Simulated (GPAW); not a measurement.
BP:

```
P B
1.0
     3.18832    0.00000    0.00000
    -1.59416    2.76116    0.00000
     0.00000    0.00000    5.29007
P B
2 2
Direct
  0.33333 0.66667 0.37459
  0.66667 0.33333 0.87459
  0.33333 0.66667 0.00041
  0.66667 0.33333 0.50041
```

Measurements of this composition are mostly on another form, of space group No. 216.

Base run:

| Quantity | Value |
| --- | --- |
| Program | GPAW 26.7.0 |
| Functional | TB-mBJ |
| Potentials or basis | GPAW PAW data sets for LDA (gpaw-data 1.2.1) |
| Cutoff | 800 eV |
| Basis | pw |
| k mesh | 8 × 8 × 4 |
| Occupations | fermi-dirac, width 0.05 eV |
| Spin | no spin polarisation |

Its results: band gap on the k mesh 1.83 eV, indirect (least direct gap 3.43 eV).

Problem. The run is repeated on the same cell with these changes: functional from TB-mBJ to r2SCAN; potentials or basis from GPAW PAW data sets for LDA (gpaw-data 1.2.1) to GPAW PAW data sets (gpaw-data 1.2.1). What comes out?

Solution. Band gap on the k mesh 1.36 eV, indirect (least direct gap 2.90 eV).

Caveats: a model potential gives levels but no total energy (some runs); the mesh misses the band edges, which the band path finds closer together (some runs).

Wall time of the runs with 4 atoms in the input: TB-mBJ single point, 77 s; r2SCAN band structure, 3.8 min. They ran on one thread of Arm Neoverse V2. Each time covers all that its run computed. The hosts were shared with other jobs.
